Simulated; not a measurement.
Input for the program (plane-wave DFT, PAW):

```yaml
crystal:
  lattice:
    - [3.9890780711, 0.0, 0.0]
    - [-1.9945390356, 3.4546429473, 0.0]
    - [0.0, 0.0, 25.6930325844]
  atoms:
    - { symbol: As, position: [0.3333333333, 0.6666666667, 0.2919079317] }
    - { symbol: Ga, position: [0.6666666667, 0.3333333333, 0.3241551396] }
    - { symbol: As, position: [0.6666666667, 0.3333333333, 0.4198869079] }
    - { symbol: Ga, position: [0.3333333333, 0.6666666667, 0.4521341159] }
    - { symbol: As, position: [0.3333333333, 0.6666666667, 0.5478658841] }
    - { symbol: Ga, position: [0.6666666667, 0.3333333333, 0.5801130921] }
    - { symbol: As, position: [0.6666666667, 0.3333333333, 0.6758448604] }
    - { symbol: Ga, position: [0.3333333333, 0.6666666667, 0.7080920683] }
basis:
  ecutwfc: 420
kpoints:
  mp_grid: { grid: [9, 9, 1] }
hamiltonian:
  xc: pbesol
scf:
  occupations: { method: gaussian, width: 0.05 }
output:
  forces: true
  stress: true
  eigenvalues: true
efield:
  axis: 3
  dipole_correction: true
  ramp_width: 0.04
```

Launched with
```bash
dft run input.yaml --threads 1 --pin off --max-ram 2560MiB --backend cpu --events-out ev --progress --plain --runs-dir out
```

The calculation used DFT PBEsol, scalar-relativistic, plane waves, PAW.

Part of what the program printed, abridged:

```
Pseudopotentials: kind: paw
Pseudopotential: As, paw, valence charge 15, recommended cutoff 420 eV (normal)
Pseudopotential: Ga, paw, valence charge 13, recommended cutoff 420 eV (normal)
Functional definition: PBEsol
Crystal: 8 atoms, lattice volume = 354.072 Å³
Basis set: ecut = 420 eV, 7009 PW (Γ), exchange–correlation on 54×54×360 points (8 copies of the dense FFT grid, shifted against one another)
Bands: 68, of which v1, the nominal top of the filled ones, is band 56 counted from 1 (55 counted from 0)
Symmetry: 6 space group operations
Space group: P3m1 (ITA 156), of the structure as read, at distance tolerance 7.1e-5 Å
k-points: 12 of 81 (time reversal used)
Initial density: superposition of atomic densities (neutral atoms: chi_scale 0, normalization atom), corrected by the library's trained network
Initial wavefunctions: pseudopotential atomic-orbital guess
Functional: x = pbesol(κ = 0.804, μ = 0.12345679), c = pbesol(β = 0.046)
SCF iter   1: F=—  HF=-34225.145325 eV  |F-HF|=—  |Δ(HF+E_count)|=         —  Δρ=3.01e-3  dr2=4.69e-1  ethr=1.77e-3  p=0.166 e·Å  D=8.49e-2 V/Å  ΔV_dip=-2.18 eV  dr2_dipole=2.83e-1  V_vac-E_F(+/−)=3.67/5.85 eV  ⟨swp⟩=6.3  Hψ=3032  notcnv=0  defer=22
efield: sawtooth ramp at fractional position 0.9800 (placed from the atoms, in the widest stretch of the axis that holds none; the zero of the levels goes with the place), width 0.0400; the density the first Hamiltonian is built on has a dipole p = 0.166 e·Å; the dipole correction subtracts the counter field D = 8.49e-2 V/Å, which shifts the + side's vacuum level by -2.18 eV against the − side's; the planar-averaged density in the ramp window peaks in size at 4.7e-5 e/Å³
SCF iter   2: F=—  HF=-34225.125887 eV  |F-HF|=—  |Δ(HF+E_count)|=   1.94e-2  Δρ=2.19e-3  dr2=3.36e-1  ethr=4.19e-4  p=0.171 e·Å  D=8.75e-2 V/Å  ΔV_dip=-2.25 eV  dr2_dipole=2.81e-1  V_vac-E_F(+/−)=3.64/5.88 eV  ⟨swp⟩=2.2  Hψ=1030  notcnv=0  defer=69
SCF iter   3: F=—  HF=-34225.119590 eV  |F-HF|=—  |Δ(HF+E_count)|=   6.30e-3  Δρ=4.90e-4  dr2=2.36e-3  ethr=3.00e-4  p=0.166 e·Å  D=8.51e-2 V/Å  ΔV_dip=-2.19 eV  dr2_dipole=9.43e-5  V_vac-E_F(+/−)=3.68/5.86 eV  ⟨swp⟩=2.0  Hψ=815  notcnv=0  defer=69
SCF iter   4: F=—  HF=-34225.119595 eV  |F-HF|=—  |Δ(HF+E_count)|=   5.18e-6  Δρ=3.80e-4  dr2=6.28e-4  ethr=2.11e-6  p=0.165 e·Å  D=8.42e-2 V/Å  ΔV_dip=-2.16 eV  dr2_dipole=2.18e-4  V_vac-E_F(+/−)=3.69/5.86 eV  ⟨swp⟩=2.0  Hψ=1421  notcnv=0  defer=69
SCF iter   5: F=—  HF=-34225.119213 eV  |F-HF|=—  |Δ(HF+E_count)|=   3.82e-4  Δρ=1.42e-4  dr2=9.59e-4  ethr=5.61e-7  p=0.164 e·Å  D=8.40e-2 V/Å  ΔV_dip=-2.16 eV  dr2_dipole=9.25e-4  V_vac-E_F(+/−)=3.70/5.85 eV  ⟨swp⟩=2.0  Hψ=1417  notcnv=0  defer=69
SCF iter   6: F=—  HF=-34225.119191 eV  |F-HF|=—  |Δ(HF+E_count)|=   2.18e-5  Δρ=6.42e-5  dr2=6.86e-5  ethr=5.61e-7  p=0.164 e·Å  D=8.36e-2 V/Å  ΔV_dip=-2.15 eV  dr2_dipole=4.11e-5  V_vac-E_F(+/−)=3.70/5.85 eV  ⟨swp⟩=1.0  Hψ=747  notcnv=0  defer=69
SCF iter   7: F=—  HF=-34225.119198 eV  |F-HF|=—  |Δ(HF+E_count)|=   6.38e-6  Δρ=3.54e-5  dr2=3.08e-5  ethr=6.13e-8  p=0.163 e·Å  D=8.34e-2 V/Å  ΔV_dip=-2.14 eV  dr2_dipole=1.54e-5  V_vac-E_F(+/−)=3.70/5.85 eV  ⟨swp⟩=2.5  Hψ=1382  notcnv=0  defer=69
SCF iter   8: F=—  HF=-34225.119196 eV  |F-HF|=—  |Δ(HF+E_count)|=   1.60e-6  Δρ=1.86e-5  dr2=8.85e-6  ethr=2.75e-8  p=0.163 e·Å  D=8.33e-2 V/Å  ΔV_dip=-2.14 eV  dr2_dipole=6.71e-11  V_vac-E_F(+/−)=3.70/5.85 eV  ⟨swp⟩=2.0  Hψ=1052  notcnv=0  defer=69
SCF iter   9: F=—  HF=-34225.119195 eV  |F-HF|=—  |Δ(HF+E_count)|=   6.86e-7  Δρ=1.13e-5  dr2=2.40e-6  ethr=7.91e-9  p=0.163 e·Å  D=8.33e-2 V/Å  ΔV_dip=-2.14 eV  dr2_dipole=4.78e-7  V_vac-E_F(+/−)=3.70/5.84 eV  ⟨swp⟩=2.0  Hψ=1180  notcnv=0  defer=69
SCF iter  10: F=—  HF=-34225.119195 eV  |F-HF|=—  |Δ(HF+E_count)|=   2.68e-7  Δρ=4.34e-6  dr2=3.12e-7  ethr=2.14e-9  p=0.163 e·Å  D=8.32e-2 V/Å  ΔV_dip=-2.14 eV  dr2_dipole=6.21e-9  V_vac-E_F(+/−)=3.70/5.84 eV  ⟨swp⟩=2.0  Hψ=1173  notcnv=0  defer=69
SCF iter  11: F=-34225.119195 eV  HF=-34225.119195 eV  |F-HF|=8.90e-9  |Δ(HF+E_count)|=   1.89e-8  Δρ=1.22e-6  dr2=1.57e-8  ethr=8.93e-11  p=0.163 e·Å  D=8.32e-2 V/Å  ΔV_dip=-2.14 eV  dr2_dipole=5.32e-10  V_vac-E_F(+/−)=3.70/5.84 eV  ⟨swp⟩=12.8  Hψ=3752  notcnv=0
SCF 1 converged in 11 iterations: F = -34225.119195 eV  dr2 = 1.57e-8
SCF converged after 11 iterations
Free energy (F): -34225.119195 eV
Harris-Foulkes:  -34225.119195 eV  (|F-HF|=8.90e-9)
Internal energy: -34225.113857 eV  (E = F + TS)
E sigma→0 (E₀):  -34225.116526 eV
Entropy (-TS):   -0.005338 eV (-0.667 meV/atom)
Fermi energy:    1.776277 eV
Dipole field:    D = 0.083271 V/Å  (p = 0.162937 e·Å, saw-weighted, corrected)
Work function:   Φ+ = 3.7041 eV   Φ− = 5.8436 eV
Levels:          The Fermi level and band energies are counted from a zero that moves with the ramp; work functions are not
--- Per-component energies (eV) ---
  E_band       = -1965.086857
  E_kinetic    = 874.660466
  E_local      = -103410.900006  (includes V_loc(G=0)·N_el)
  E_nonlocal   = -971.923823
  E_hartree    = 51402.696453
  E_xc         = -587.430448
  E_vxc        = -547.316121  (∫ρ·V_xc dr)
  E_paw        = -14966.773491  (= ΣΔE_a)
  E_vpaw       = -715.256866  (= ΣTr[D̂ρ^β])
  E_aug_tail   = -0.000463  (compensation charges beyond the density's cutoff)
  E_efield     = 0.006784  (sawtooth field / dipole correction)
  E_vefield    = 0.289536  (∫n·V_field dr)
  E_ewald      = 33427.233044
  E_core_change = 7.317626  (= ΣΔE_core)
  E_smearing   = -0.005338  (= −TS)
--- Forces (eV/Å), atoms counted from 1 ---
  atom   1  As     0.00000000     0.00000000    -0.07458394
  atom   2  Ga     0.00000000     0.00000000    -0.27058763
  atom   3  As     0.00000000     0.00000000     0.44023906
  atom   4  Ga     0.00000000     0.00000000    -0.25246355
  atom   5  As     0.00000000     0.00000000     0.28027294
  atom   6  Ga     0.00000000     0.00000000    -0.48012904
  atom   7  As     0.00000000     0.00000000     0.69566832
  atom   8  Ga     0.00000000     0.00000000    -0.33842015
--- Stress (GPa, compression-positive) ---
       -0.301869       0.000000       0.000000
        0.000000      -0.301869       0.000000
        0.000000       0.000000       0.776556
  P = ⅓ Tr σ = 0.0576 GPa (0.576 kbar)
--- Band table (eV; the first three rows and the last of 12) ---
  k-point 0: bands = ["-34.0507", "-34.0335", "-34.0335", "-34.0097", "-34.0097", "-33.6844", "-33.6840", "-33.6840", "-33.6740", "-33.6740", "-33.3036", "-33.2998", "-33.2998", "-33.2905", "-33.2905", "-32.6681", "-32.6681", "-32.6383", "-32.6383", "-32.6314", "-13.5405", "-13.4831", "-13.4831", "-13.4217", "-13.4217", "-13.4182", "-13.3315", "-13.3315", "-13.2763", "-13.2763", "-12.9894", "-12.9101", "-12.9101", "-12.8522", "-12.8522", "-12.4263", "-12.3388", "-12.3388", "-12.2805", "-12.2805", "-11.1089", "-10.4900", "-9.8749", "-8.9676", "-4.5822", "-3.0958", "-1.2803", "0.4072", "0.4072", "0.8081", "0.9317", "0.9317", "1.4341", "1.4341", "2.2428", "2.2428", "2.3298", "2.4000", "3.0857", ...
  k-point 1: bands = ["-34.0506", "-34.0335", "-34.0335", "-34.0097", "-34.0095", "-33.6844", "-33.6840", "-33.6839", "-33.6740", "-33.6739", "-33.3035", "-33.2998", "-33.2997", "-33.2906", "-33.2905", "-32.6681", "-32.6680", "-32.6383", "-32.6383", "-32.6313", "-13.5433", "-13.4866", "-13.4822", "-13.4231", "-13.4189", "-13.4139", "-13.3383", "-13.3295", "-13.2777", "-13.2747", "-12.9870", "-12.9163", "-12.9075", "-12.8536", "-12.8511", "-12.4230", "-12.3447", "-12.3365", "-12.2818", "-12.2792", "-10.9841", "-10.3709", "-9.7619", "-8.8536", "-4.5398", "-3.1155", "-1.4886", "-0.5865", "-0.1441", "0.1411", "0.1663", "0.7059", "1.0409", "1.2213", "1.6819", "2.0242", "2.3457", "3.2531", "3.8649 ...
  k-point 2: bands = ["-34.0504", "-34.0337", "-34.0335", "-34.0097", "-34.0091", "-33.6844", "-33.6839", "-33.6836", "-33.6741", "-33.6738", "-33.3033", "-33.2999", "-33.2995", "-33.2906", "-33.2903", "-32.6682", "-32.6675", "-32.6385", "-32.6383", "-32.6311", "-13.5548", "-13.4886", "-13.4805", "-13.4263", "-13.4113", "-13.4089", "-13.3511", "-13.3252", "-13.2813", "-13.2698", "-12.9849", "-12.9275", "-12.9019", "-12.8573", "-12.8476", "-12.4171", "-12.3570", "-12.3315", "-12.2853", "-12.2749", "-10.6279", "-10.0335", "-9.4456", "-8.5319", "-4.5312", "-3.4187", "-2.4267", "-1.7669", "-1.4615", "-0.8072", "-0.3231", "0.2184", "0.2356", "0.7675", "1.5625", "1.7561", "1.9921", "3.4131", "3.94 ...
  k-point 11: bands = ["-34.0499", "-34.0339", "-34.0337", "-34.0089", "-34.0088", "-33.6838", "-33.6836", "-33.6835", "-33.6739", "-33.6739", "-33.3027", "-33.2997", "-33.2994", "-33.2903", "-33.2902", "-32.6675", "-32.6673", "-32.6386", "-32.6385", "-32.6305", "-13.5831", "-13.4843", "-13.4775", "-13.4252", "-13.4174", "-13.4016", "-13.3564", "-13.3250", "-13.2797", "-13.2644", "-12.9949", "-12.9309", "-12.8987", "-12.8558", "-12.8452", "-12.4132", "-12.3695", "-12.3297", "-12.2839", "-12.2711", "-9.2041", "-8.8931", "-8.4762", "-7.4677", "-5.1737", "-5.0239", "-4.5711", "-3.9818", "-2.8547", "-2.2411", "-1.6487", "-1.1817", "-0.8415", "-0.8376", "-0.0782", "1.5594", "2.0148", "4.2434", "4 ...
```

The calculation finished and met its thresholds.

The run took 25 s on 1 thread of Intel(R) Xeon(R) Platinum 8259CL CPU @ 2.50GHz (Skylake/Cascade Lake) (shared host), peak memory 0.67 GiB.